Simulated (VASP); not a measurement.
# Ti2C (R-3m) in VASP: a series of runs

One crystal, Ti2C, is run at these levels: LDA; tasks: single point.

All numbers are computed with VASP 6.6.1; they aren't measurements. Logs are shortened: lines on timing, memory, paths and dates and some standing lists are left out, and cuts for length are marked.

## 1. Starting point

Symmetry: R-3m, No. 166, trigonal system. The conventional cell has a = 3.081 Å, b = 3.081 Å, c = 14.441 Å, α = 90.00°, β = 90.00°, γ = 120.00°. Ti (site symmetry 3m) has 3 C at 2.11 Å as nearest neighbours. Around C (site symmetry -3m) lie 6 Ti at 2.11 Å.

The cell comes from a database or a generator and needn't be the stable form of this composition.

## 2. Single point, LDA

Contents of INCAR:

```
PREC = Accurate ; ENCUT = 460
EDIFF = 1E-6 ; ISMEAR = 0
SIGMA = 0.05 ; LREAL = False
LASPH = True ; NELM = 100
ALGO = Normal ; ISIF = 2
LWAVE = False ; LCHARG = False
GGA = CA ; ADDGRID = False
```

Contents of KPOINTS:

```
regular mesh
0
Gamma
  5 5 5
```

Contents of POSCAR:

```
Ti2C
1.0
    1.5406981810      0.8895225095      4.8137698526
   -1.5406981810      0.8895225095      4.8137698526
    0.0000000000     -1.7790450191      4.8137698526
Ti C
2 1
Direct
    0.7450900000      0.7988020000      0.7202090000
    0.2271710000      0.2861310000      0.2134460000
    0.5076900000      0.5134780000      0.4918170000
```

Potentials or basis: VASP PAW LDA potentials, release 64 (Ti_sv, C).

The run is started by

```
> cat potpaw_LDA.64/Ti_sv/POTCAR potpaw_LDA.64/C/POTCAR > POTCAR
> mpirun -np 1 vasp_std > vasp.out
```

OUTCAR:

```text
PREC = Accurate
   ENCUT = 460
   EDIFF = 1E-6
   ISMEAR = 0
   LREAL = False
   LASPH = True
   NELM = 100
   ISIF = 2
   GGA = CA

 Found     63 irreducible k-points:

 Following reciprocal coordinates:
            Coordinates               Weight
  0.000000  0.000000  0.000000      1.000000
  0.200000  0.000000 -0.000000      2.000000
  0.000000  0.200000 -0.000000      2.000000
  0.000000  0.000000  0.200000      2.000000
  0.400000  0.000000 -0.000000      2.000000
  0.000000  0.400000 -0.000000      2.000000
   k-points           NKPTS =     63   k-points in BZ     NKDIM =     63   number of bands    NBANDS=     18
   number of dos      NEDOS =    301   number of ions     NIONS =      3
   total plane-waves  NPLWV =  46656
   dimension x,y,z NGX =    36 NGY =   36 NGZ =   36
   dimension x,y,z NGXF=    72 NGYF=   72 NGZF=   72
   ions per type =               2   1
   NGX,Y,Z   is equivalent  to a cutoff of  11.66, 11.66, 11.66 a.u.
   NGXF,Y,Z  is equivalent  to a cutoff of  23.32, 23.32, 23.32 a.u.
 SYSTEM =  unknown system
   PREC   = accura    normal or accurate (medium, high low for compatibility)
   ISTART =      0    job   : 0-new  1-cont  2-samecut
   ICHARG =      2    charge: 1-file 2-atom 10-const
   ISPIN  =      1    spin polarized calculation?
   LNONCOLLINEAR =      F non collinear calculations
   LSORBIT =      F    spin-orbit coupling
   LASPH  =      T    aspherical Exc in radial PAW
   ENCUT  =  460.0 eV  33.81 Ry    5.81 a.u.   8.97  8.97  8.97*2*pi/ulx,y,z
   NELM   =    100;   NELMIN=  2; NELMDL= -5     # of ELM steps
   EDIFF  = 0.1E-05   stopping-criterion for ELM
   LREAL  =      F    real-space projection
   EDIFFG = 0.1E-04   stopping-criterion for IOM
   NSW    =      0    number of steps for IOM
   IBRION =     -1    ionic relax: 0-MD 1-quasi-New 2-CG
   NFREE  =      0    steps in history (QN), initial steepest desc. (CG)
   ISIF   =      2    stress and relaxation
   ISYM   =      2    0-nonsym 1-usesym 2-fastsym
   POTIM  = 0.5000    time-step for ionic-motion
   TEBEG  =    0.0;   TEEND  =   0.0 temperature during run
   PSTRESS=    0.0 pullay stress
   NELECT =      28.0000    total number of electrons
   NUPDOWN=      -1.0000    fix difference up-down
   EMIN   =  10.00;   EMAX   =-10.00  energy-range for DOS
   EFERMI =   0.00;   METHOD = LEGACY
   ISMEAR =     0;   SIGMA  =   0.05  broadening in eV -4-tet -1-fermi 0-gaus
   EFERMI_NEDOS =   21; number of points for ismear=-14 and -15
   IALGO  =     38    algorithm
   IMIX   =      4    mixing-type and parameters
     AMIX     =   0.40;   BMIX     =  1.00
     AMIX_MAG =   1.60;   BMIX_MAG =  1.00
  volume/ion in A,a.u.               =      13.19        89.04
  Fermi-wavevector in a.u.,A,eV,Ry     =   1.458670  2.756487 28.949376  2.127719
  Thomas-Fermi vector in A             =   2.575328
   LORBIT       =      0    0 simple, 1 ext, 2 COOP (PROOUT), +10 PAW based schemes
   GGA     = CA    functional components
   LHFCALC =     F    Hartree Fock is set to
   AEXX    =    0.0000 exact exchange contribution
   IVDW    =     0    specifies the selected vdW correction
   LEPSILON=     F    determine dielectric tensor
   LRPA    =     F    only Hartree local field effects (RPA)
 non-spin polarized calculation
 Gauss-broadening in eV      SIGMA  =   0.05
  energy-cutoff  :      460.00
  volume of cell :       39.58
 maximum number of plane-waves:       914
   NGX = 17   NGY = 17   NGZ = 17

 number of electron      28.0000000 magnetization

 Free energy of the ion-electron system (eV)
  ---------------------------------------------------
  ext. energy  EPLUGINS =         0.00000000
  ---------------------------------------------------
  free energy    TOTEN  =       -29.15998697 eV

  energy without entropy =      -29.15725418  energy(sigma->0) =      -29.15862058

 E-fermi :   8.0737     XC(G=0): -12.0744

 val. band max:        8.0674133565   @ k =   0.4000   0.2000  -0.4000
 cond. band min:       8.0880620718   @ k =   0.4000  -0.2000  -0.4000
 fundamental gap:      0.0206487153
 Fermi energy:         8.0737321146

 k-point     1 :       0.0000    0.0000    0.0000
  band No.  band energies     occupation
      1     -47.9048      2.00000
      2     -47.7417      2.00000
      3     -24.8886      2.00000
      4     -24.3416      2.00000
      5     -24.3191      2.00000
      6     -24.2765      2.00000
      7     -24.2163      2.00000
      8     -24.2012      2.00000
      9      -3.0271      2.00000
     10       3.2686      2.00000
     11       5.4219      2.00000
     12       5.4403      2.00000
     13       6.2436      2.00000
     14       8.5706      0.00000
     15       8.5853      0.00000
     16       9.1353      0.00000
     17      10.0217      0.00000
     18      10.0472      0.00000

 k-point     2 :       0.2000    0.0000   -0.0000
  band No.  band energies     occupation
      1     -47.8822      2.00000
      2     -47.7322      2.00000
      3     -24.8259      2.00000
      4     -24.4531      2.00000
      5     -24.3685      2.00000
      6     -24.3331      2.00000
      7     -24.2988      2.00000
      8     -24.2318      2.00000
      9      -2.5191      2.00000
     10       3.9599      2.00000
     11       4.3588      2.00000
     12       5.5786      2.00000
     13       6.7834      2.00000
     14       7.9832      1.98955
     15       8.9801      0.00000
     16       9.0699      0.00000
     17       9.4512      0.00000
     18      10.2276      0.00000

 k-point     3 :       0.0000    0.2000   -0.0000
  band No.  band energies     occupation
      1     -47.8820      2.00000
      2     -47.7325      2.00000
      3     -24.8255      2.00000
      4     -24.4694      2.00000
      5     -24.3507      2.00000
      6     -24.3253      2.00000
      7     -24.2970      2.00000
      8     -24.2411      2.00000
      9      -2.5239      2.00000
     10       3.9377      2.00000
     11       4.3587      2.00000
     12       5.5462      2.00000
     13       6.7532      2.00000
     14       7.9959      1.97227
     15       8.9785      0.00000
     16       9.0220      0.00000
     17       9.5084      0.00000
     18      10.2588      0.00000

 k-point     4 :       0.0000    0.0000    0.2000
  band No.  band energies     occupation
      1     -47.8821      2.00000
      2     -47.7324      2.00000
      3     -24.8259      2.00000
      4     -24.4569      2.00000
      5     -24.3644      2.00000
      6     -24.3362      2.00000
      7     -24.2973      2.00000
      8     -24.2300      2.00000
      9      -2.5192      2.00000
     10       3.9534      2.00000
     11       4.3743      2.00000
     12       5.5574      2.00000
     13       6.7696      2.00000
     14       7.9860      1.98689
     15       8.9800      0.00000
     16       9.0732      0.00000
     17       9.4528      0.00000
     18      10.2424      0.00000

 k-point     5 :       0.4000    0.0000   -0.0000
  band No.  band energies     occupation
      1     -47.8438      2.00000
      2     -47.7185      2.00000
      3     -24.7198      2.00000
      4     -24.6442      2.00000
      5     -24.4969      2.00000
      6     -24.4143      2.00000
      7     -24.3845      2.00000
      8     -24.2749      2.00000
      9      -1.7154      2.00000
     10       3.6164      2.00000
     11       5.1073      2.00000
     12       5.6248      2.00000
     13       6.8392      2.00000
     14       7.2620      2.00000
     15       8.3427      0.00000
     16       9.8492      0.00000
     17      10.4024      0.00000
     18      10.8696      0.00000

 k-point     6 :       0.0000    0.4000   -0.0000
  band No.  band energies     occupation
      1     -47.8432      2.00000
      2     -47.7194      2.00000
      3     -24.7204      2.00000
      4     -24.6556      2.00000
      5     -24.4844      2.00000
      6     -24.4006      2.00000
      7     -24.3861      2.00000
      8     -24.2816      2.00000
      9      -1.7252      2.00000
     10       3.5701      2.00000
     11       5.0139      2.00000
     12       5.5916      2.00000
     13       6.8322      2.00000
     14       7.2515      2.00000
     15       8.3553      0.00000
     16       9.8581      0.00000
     17      10.4610      0.00000
     18      10.8824      0.00000

 [... further k-points ...]

------------------------ aborting loop because EDIFF is reached ----------------------------------------

  FORCE on cell =-STRESS in cart. coord.  units (eV):
  Direction    XX          YY          ZZ          XY          YZ          ZX
  --------------------------------------------------------------------------------------
  -------------------------------------------------------------------------------------
  Total       -1.6855607     -1.5116831     -1.0156159      0.2895871      0.1330536      0.0900589
  in kB      -68.2250543    -61.1871524    -41.1082514     11.7213785      5.3855004      3.6452408
  external PRESSURE =     -56.8401527 kB  Pullay stress =       0.0000000 kB

 VOLUME and BASIS-vectors are now :
 -----------------------------------------------------------------------------
  energy-cutoff  :      460.00
  volume of cell :       39.58
      direct lattice vectors                 reciprocal lattice vectors
     1.540698181  0.889522510  4.813769853     0.324528195  0.187366441  0.069245798
    -1.540698181  0.889522510  4.813769853    -0.324528195  0.187366441  0.069245798
     0.000000000 -1.779045019  4.813769853     0.000000000 -0.374732882  0.069245798

 POSITION                                       TOTAL-FORCE (eV/Angst)
 -----------------------------------------------------------------------------------
     -0.08275      0.09204     10.89886         0.534028     -0.448709      0.242395
     -0.09084      0.07686      3.49840         0.715257     -0.323308      0.748881
     -0.00892      0.03339      7.28316        -1.249285      0.772017     -0.991276
 -----------------------------------------------------------------------------------
    total drift:                               -0.000167      0.000094     -0.000145

  FREE ENERGIE OF THE ION-ELECTRON SYSTEM (eV)
  ---------------------------------------------------
  free  energy   TOTEN  =       -29.1599869726 eV

  energy  without entropy=      -29.1572541838  energy(sigma->0) =      -29.15862058
```

Wall time 58 s (1 thread of AMD EPYC 9R14 (Zen 4), shared host); peak memory 0.15 GiB.

These settings aren't checked as converged: the numbers below hold their error.

Results:

| Quantity | Value |
| --- | --- |
| Free energy | -29.1600 eV |
| Pressure | -5.7 GPa |
| Largest force | 1.772 eV/Å |
| Band gap on the k mesh | none (metal or under the smearing width) |

Caveat: the k mesh is coarse (spacing up to 0.48 Å⁻¹), so the values aren't converged; the cutoff is under 1.25 times the usual one of these potentials, so pressure, stress and relaxed cells hold a basis-set (Pulay) error.

## 3. Single point, LDA

Edit INCAR of step 2 so:

```diff
@@ -1,2 +1,2 @@
-PREC = Accurate ; ENCUT = 460
+PREC = Accurate ; ENCUT = 520
 EDIFF = 1E-6 ; ISMEAR = 0
```

KPOINTS is that of step 2.

Contents of POSCAR:

```
Ti2C
1.0
    1.5406981810      0.8895225095      4.8137698526
   -1.5406981810      0.8895225095      4.8137698526
    0.0000000000     -1.7790450191      4.8137698526
Ti C
2 1
Direct
    0.7545021700      0.7545021700      0.7545021700
    0.2454978300      0.2454978300      0.2454978300
    0.5000000000      0.5000000000      0.5000000000
```

Potentials or basis: VASP PAW LDA potentials, release 64 (Ti_sv, C).

The run is started by

```
> cat potpaw_LDA.64/Ti_sv/POTCAR potpaw_LDA.64/C/POTCAR > POTCAR
> mpirun -np 1 vasp_std > vasp.out
```

Run time: 26 s. Hardware: 1 thread of AMD EPYC 9R14 (Zen 4), shared host; peak memory 0.16 GiB.

These settings aren't checked as converged: the numbers below hold their error.

Results:

```
Free energy            : -29.2634 eV
Pressure               : -8.8 GPa
Largest force          : 0.419 eV/Å
Band gap on the k mesh : none (metal or under the smearing width)
```

Caveat: the k mesh is coarse (spacing up to 0.48 Å⁻¹), so the values aren't converged.

## 4. Single point, LDA

INCAR is that of step 3.

KPOINTS is that of step 3.

Contents of POSCAR:

```
Ti2C
1.0
    1.5406981810      0.8895225095      4.8137698526
   -1.5406981810      0.8895225095      4.8137698526
    0.0000000000     -1.7790450191      4.8137698526
Ti C
2 1
Direct
    0.7450900000      0.7988020000      0.7202090000
    0.2271710000      0.2861310000      0.2134460000
    0.5076900000      0.5134780000      0.4918170000
```

The run is started by

```
> cat potpaw_LDA.64/Ti_sv/POTCAR potpaw_LDA.64/C/POTCAR > POTCAR
> mpirun -np 1 vasp_std > vasp.out
```

It took 81 s on 1 thread of AMD EPYC 9R14 (Zen 4), shared host; peak memory 0.18 GiB.

These settings aren't checked as converged: the numbers below hold their error.

Results:

* Free energy: -29.1595 eV
* Pressure: -5.5 GPa
* Largest force: 1.770 eV/Å
* Band gap on the k mesh: none (metal or under the smearing width)

Caveat: the k mesh is coarse (spacing up to 0.48 Å⁻¹), so the values aren't converged.

## 5. For comparison

An earlier run on the cell as given: functional PBE; potentials or basis VASP PAW PBE potentials, release 64 (Ti_sv, C); cutoff 520 eV; k mesh 10 × 10 × 10; occupations fermi-dirac, width 0.05 eV; no spin polarisation.

- Pressure: 0.7 GPa
- Largest force: 0.043 eV/Å
- Band gap on the k mesh: none (metal or under the smearing width)
